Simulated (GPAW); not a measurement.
# LaBi (Fm-3m) in GPAW: single point with r2SCAN

Aim: the single point of LaBi with r2SCAN.

All numbers are computed with GPAW 26.7.0; they aren't measurements. Logs are shortened: lines on timing, memory, paths and dates and some standing lists are left out, and cuts for length are marked. The log counts tension as positive stress, the text compression.

## (1) The crystal as given

Symmetry: Fm-3m, No. 225, cubic system. Conventional cell: a = 6.565 Å, b = 6.565 Å, c = 6.565 Å, α = 90.00°, β = 90.00°, γ = 90.00°. Bi (site symmetry m-3m) has 6 La at 3.28 Å as nearest neighbours. La (site symmetry m-3m) is surrounded by 6 Bi at 3.28 Å.

## (2) Single point, r2SCAN

run.py

```python
from ase.dft.bandgap import bandgap
from ase.io import write
from ase.spacegroup import crystal
from ase.units import GPa
from gpaw import GPAW, PW

# Bi 4b
# La 4a
atoms = crystal(['Bi', 'La'],
                basis=[[0.5, 0.0, 0.0],
                       [0.0, 0.0, 0.0]],
                spacegroup=225, setting=1,  # Fm-3m
                cellpar=[6.565, 6.565, 6.565, 90.0, 90.0, 90.0],
                primitive_cell=True)

calc = GPAW(mode=PW(550),
            xc='MGGA_X_R2SCAN+MGGA_C_R2SCAN',
            kpts={'size': (6, 6, 6), 'gamma': True},
            occupations={'name': 'fermi-dirac', 'width': 0.05},
            nbands=27,
            maxiter=120,
            txt='gpaw.txt')
atoms.calc = calc
energy = atoms.get_potential_energy()
forces = atoms.get_forces()
stress = atoms.get_stress()
calc.write('gs.gpw')
write('result.traj', atoms)
print(f'Energy: {energy:.6f} eV')
print('Forces (eV/A):')
print(forces.round(4))
print('Stress (GPa):', (stress / GPa).round(3))
print('Fermi level:', round(calc.get_fermi_level(), 4), 'eV')
print(f'Gap: {bandgap(calc)[0]:.4f} eV, direct: {bandgap(calc, direct=True)[0]:.4f} eV')
```

Potentials or basis: GPAW PAW data sets (gpaw-data 1.2.1), pw.

Run with:

```bash
> OMP_NUM_THREADS=1 python run.py
```

gpaw.txt:

```text
__  _  _
 | _ |_)|_||  |
 |__||  | ||/\| - 26.7.0

Input parameters:
  mode=PW(ecut=550.0),
  kpts=MonkhorstPack(size=(6, 6, 6), gamma=True),
  maxiter=120,
  nbands=27,
  occupations=Occupations(name='fermi-dirac', width=0.05),
  xc=XC(name='MGGA_X_R2SCAN+MGGA_C_R2SCAN')

Diagonalizing LCAO Hamiltonian
Converting LCAO to pw mode

                 Bi

       La

Atoms  # Å, Bohr magnetons
|   | symbol |        x |        y |        z |    initial magnetic moments |
|---|--------|----------|----------|----------|-----------------------------|
| 0 |     Bi | 3.282500 | 3.282500 | 3.282500 | ( 0.0000,  0.0000,  0.0000) |
| 1 |     La | 0.000000 | 0.000000 | 0.000000 | ( 0.0000,  0.0000,  0.0000) |

Unit cell  # Å
| periodic |        x |        y |        z |  lengths |    angles |
|----------|----------|----------|----------|----------|-----------|
|      yes | 0.000000 | 3.282500 | 3.282500 | 4.642156 | 60.000000 |
|      yes | 3.282500 | 0.000000 | 3.282500 | 4.642156 | 60.000000 |
|      yes | 3.282500 | 3.282500 | 0.000000 | 4.642156 | 60.000000 |

Number of symmetries: 48
Symmetry operations  # r_c * U_cc + t_c -> r_c
|    | kind |            matrix            |
|----|------|------------------------------|
|  0 |  σ   |  1, 0, 0,  1, 0,-1,  1,-1, 0 |
|  1 |  C2  |  1, 0, 0,  1,-1, 0,  1, 0,-1 |
|  2 |  E   |  1, 0, 0,  0, 1, 0,  0, 0, 1 |
|  3 |  σ   |  1, 0, 0,  0, 0, 1,  0, 1, 0 |
|  4 |  C4  |  1, 0,-1,  1, 0, 0,  1,-1, 0 |
|  5 |  S6  |  1, 0,-1,  1,-1, 0,  1, 0, 0 |
|  6 |  σ   |  1, 0,-1,  0, 1,-1,  0, 0,-1 |
|  7 |  C3  |  1, 0,-1,  0, 0,-1,  0, 1,-1 |
|  8 |  S6  |  1,-1, 0,  1, 0, 0,  1, 0,-1 |
|  9 |  C4  |  1,-1, 0,  1, 0,-1,  1, 0, 0 |
| 10 |  C3  |  1,-1, 0,  0,-1, 1,  0,-1, 0 |
| 11 |  σ   |  1,-1, 0,  0,-1, 0,  0,-1, 1 |
| 12 |  σ   |  0, 1, 0,  1, 0, 0,  0, 0, 1 |
| 13 |  C4  |  0, 1, 0,  0, 1,-1, -1, 1, 0 |
| 14 |  C3  |  0, 1, 0,  0, 0, 1,  1, 0, 0 |
| 15 |  S6  |  0, 1, 0, -1, 1, 0,  0, 1,-1 |
| 16 |  C2  |  0, 1,-1,  1, 0,-1,  0, 0,-1 |
| 17 |  σ   |  0, 1,-1,  0, 1, 0, -1, 1, 0 |
| 18 |  S4  |  0, 1,-1,  0, 0,-1,  1, 0,-1 |
| 19 |  C4  |  0, 1,-1, -1, 1, 0,  0, 1, 0 |
| 20 |  C3  |  0, 0, 1,  1, 0, 0,  0, 1, 0 |
| 21 |  σ   |  0, 0, 1,  0, 1, 0,  1, 0, 0 |
| 22 |  S6  |  0, 0, 1,  0,-1, 1, -1, 0, 1 |
| 23 |  C4  |  0, 0, 1, -1, 0, 1,  0,-1, 1 |
| 24 |  S4  |  0, 0,-1,  1, 0,-1,  0, 1,-1 |
| 25 |  C3  |  0, 0,-1,  0, 1,-1,  1, 0,-1 |
| 26 |  C2  |  0, 0,-1,  0,-1, 0, -1, 0, 0 |
| 27 |  S6  |  0, 0,-1, -1, 0, 0,  0,-1, 0 |
| 28 |  S4  |  0,-1, 1,  1,-1, 0,  0,-1, 0 |
| 29 |  C4  |  0,-1, 1,  0, 0, 1, -1, 0, 1 |
| 30 |  C2  |  0,-1, 1,  0,-1, 0,  1,-1, 0 |
| 31 |  σ   |  0,-1, 1, -1, 0, 1,  0, 0, 1 |
| 32 |  C3  |  0,-1, 0,  1,-1, 0,  0,-1, 1 |
| 33 |  S6  |  0,-1, 0,  0, 0,-1, -1, 0, 0 |
| 34 |  S4  |  0,-1, 0,  0,-1, 1,  1,-1, 0 |
| 35 |  C2  |  0,-1, 0, -1, 0, 0,  0, 0,-1 |
| 36 |  C2  | -1, 1, 0,  0, 1, 0,  0, 1,-1 |
| 37 |  S6  | -1, 1, 0,  0, 1,-1,  0, 1, 0 |
| 38 |  S4  | -1, 1, 0, -1, 0, 1, -1, 0, 0 |
| 39 |  C3  | -1, 1, 0, -1, 0, 0, -1, 0, 1 |
| 40 |  S6  | -1, 0, 1,  0, 0, 1,  0,-1, 1 |
| 41 |  C2  | -1, 0, 1,  0,-1, 1,  0, 0, 1 |
| 42 |  C3  | -1, 0, 1, -1, 1, 0, -1, 0, 0 |
| 43 |  S4  | -1, 0, 1, -1, 0, 0, -1, 1, 0 |
| 44 |  C2  | -1, 0, 0,  0, 0,-1,  0,-1, 0 |
| 45 |  i   | -1, 0, 0,  0,-1, 0,  0, 0,-1 |
| 46 |  σ   | -1, 0, 0, -1, 1, 0, -1, 0, 1 |
| 47 |  C2  | -1, 0, 0, -1, 0, 1, -1, 1, 0 |

BZ-sampling:
[... 84 lines left out ...]
    projectors
    | kind |    occ | energy [eV] | rcut [Å] |
    |------|--------|-------------|----------|
    |   5s |  2.000 |     -38.923 |    1.164 |
    |   6s |  2.000 |      -3.679 |    1.164 |
    |   5p |  6.000 |     -22.400 |    1.164 |
    |   6p |  0.000 |      -1.352 |    1.164 |
    |   5d |  1.000 |      -3.090 |    1.164 |
    |   4f |  0.000 |      -4.340 |    1.164 |
    |    d |        |      24.122 |    1.164 |
    |    f |        |      22.872 |    1.164 |

    Using partial waves for La as LCAO basis

Reference energy: -815961.505674  # eV

eigensolver:
  PPCG
  Converge bands: occupied
  niter=2

density mixing:
  MSR1-Mixer
  Pratt-step length: 0.05
  Maximum mixing coefficient: 0.75
  Old densities: 10
  SVD Regularization: 0.005
  Good broyden scale: 1.0
  Trust region scale: 1.0
  Backstep threshold: 4.0
  History deletion threshold: 6.0
  Fourier metric: weight=20.0, sigma=0.015

occupation numbers:
  Fermi-Dirac:
    width: 0.0500  # eV

poisson solver:
  ecut: 4400.0  # eV

xc functional:
  name: MGGA_X_R2SCAN+MGGA_C_R2SCAN with 2 nearest neighbor stencil

convergence criteria:
- Maximum [total energy] change in last 3 cyles: 0.0005 eV / valence electron
- Maximum integral of absolute [dens]ity change: 0.0001 electrons / valence electron
- Maximum integral of absolute [eigenst]ate change: 4e-08 eV^2 / valence electron
maximum number of iterations: 120

SCF iterations
|iter     | |      energy | eigst |  dens |
|---------|-|-------------|-------|-------|
|iter:   1| |  -50.100237 | -0.43 |       |
|iter:   2| |  -43.860371 | -1.93 | -1.34 |
|iter:   3| |-452041.385189 | +4.32 | -1.29 |
|iter:   4| |   12.878923 | +1.73 | +1.54 |
|iter:   5| |  -43.076856 | +1.59 | -0.49 |
|iter:   6| |  -43.876743 | -0.49 | -1.54 |
|iter:   7| |  -43.829250 | -2.09 | -1.54 |
|iter:   8| |  -43.831286 | -2.49 | -1.83 |
|iter:   9| |  -43.832377c| -3.64 | -2.09 |
|iter:  10| |  -43.827345c| -3.54 | -2.30 |
|iter:  11| |  -43.826731c| -4.64 | -2.70 |
|iter:  12| |  -43.825940c| -4.45 | -2.82 |
|iter:  13| |  -43.825888c| -5.38 | -3.37 |
|iter:  14| |  -43.825916c| -5.92 | -3.63 |
|iter:  15| |  -43.825930c| -5.85 | -4.23c|
|iter:  16| |  -43.825930c| -7.72c| -4.72c|

Converged in 16 steps
Energy contributions relative to reference atoms: (reference = -815961.505674)

Energy contributions:
  Kinetic:          13.407449
  Coulomb:          -9.550753
  Zero:             -2.346512
  External:          0.000000
  Xc:              -45.335456
  Entropy:          -0.001316
  Spinorbit:         0.000000
  ----------------------------
  Free energy:     -43.826588
  Extrapolated:    -43.825930

dipole moment: (-41.936551, -41.936551, -41.936551)  # |e|*Ang

Fermi level: 7.831
Eigenvalues  # (at kpt = [0.000, 0.000, 0.000])
| band index |      eig [eV] | occ [0-2] |
|------------|---------------|-----------|
|          0 |       -26.086 |     2.000 |
|        ... |               |           |
|          2 |       -14.700 |     2.000 |
|          3 |       -14.655 |     2.000 |
|          4 |       -14.655 |     2.000 |
|          5 |       -14.655 |     2.000 |
|          6 |        -9.299 |     2.000 |
|          7 |        -9.299 |     2.000 |
[... 8 lines left out ...]
|         16 |         9.937 |     0.000 |
|         17 |         9.937 |     0.000 |
|        ... |               |           |
|         26 |        14.959 |     0.000 |

No gap
No difference between direct/indirect transitions

Forces  # eV/Ang
|        x |        y |        z |
|----------|----------|----------|
|  0.00000 | -0.00000 | -0.00000 |  # Bi   0
| -0.00000 | -0.00000 | -0.00000 |  # La   1

Stress tensor  # eV/Ang^3
|         x |         y |         z |
|-----------|-----------|-----------|
| -0.015941 |  0.000000 |  0.000000 |
|  0.000000 | -0.015941 | -0.000000 |
|  0.000000 | -0.000000 | -0.015941 |

# Writing to gs.gpw (mode='')
```

Run time: 92 s. Hardware: 1 thread of Arm Neoverse V2, shared host; peak memory 1.1 GiB.

These settings aren't checked as converged: the numbers below hold their error.

What came out:

```yaml
Free_energy: -43.8266 eV
Pressure: 2.6 GPa
Band_gap_on_the_k_mesh: none (metal or under the smearing width)
```

Caveat: the cutoff is short for stress and forces, so pressures can be off by a GPa or more; one-centre terms of the f shell are cut off; the PAW data sets were made with another functional, which shifts forces and pressure a little; spin-orbit coupling is left out, which moves the levels of the heavy elements.
